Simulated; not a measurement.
**LiBeSb: enthalpy against pressure**

LiBeSb, P6_3mc, a = 4.165 Å, c = 6.771 Å. The structure is a COD entry; whether it is the stable form wasn't checked. The program: PBE, PAW, 420 eV, Γ-centred 9×9×4 mesh on 6 atoms, Gaussian smearing 0.02 eV; no spin polarisation. Cell and atoms are relaxed at each pressure, and no other structure is tried, so the rows at high pressure may lie past a change of phase. y is the enthalpy over the state at zero pressure; there V0 = 16.949 Å³/atom. The pressures are the targets, met within 0.03 GPa.

```tsv
P (GPa)	y (eV/atom)
-3.0	-0.3269
0.0	0.0000
3.0	0.3097
8.0	?
15.0	1.4343
30.0	2.6779
60.0	4.8571
```

Question: Fit y = c1 P + c2 P² + c3 P³ to the other rows, say what c1 and c2 mean, and predict the missing value.

Answer: Least squares on the rows shown. y = 0.10454 P − 0.00063018 P² + 3.9512×10⁻⁶ P³. Since dH/dP = V, c1 is V0: 0.10454 eV/GPa × 160.2 = 16.747 Å³ against 16.949; c2 = −V0/(2B0) gives B0 = 83 GPa, where a Birch–Murnaghan fit to the volumes of the same runs (not shown) gives 56 GPa: a cubic over this range folds the higher terms into c2. Above P = −c2/(3 c3) = 53 GPa the cubic's slope, the volume, would rise with pressure, so the form fails there. At P = 8.0 the fit asked for gives 0.7980 eV/atom. The run gave 0.7971 eV/atom, so the fit is 0.0009 eV/atom too high, within the rms miss on the fitted rows (0.0043 eV/atom).

The mesh isn't the same in all rows (9×9×4, 9×9×6, 12×12×6).

Time and hardware: 13 of the runs behind this (inputs of 6 atoms) needed 14 to 78 s of wall time each (median 24 s), on one thread of Intel Xeon 6975P-C (Granite Rapids), where recorded. Among them: PBE cell relaxation, 26 s. Some hosts were shared, so the times are rough. The program was a development build.
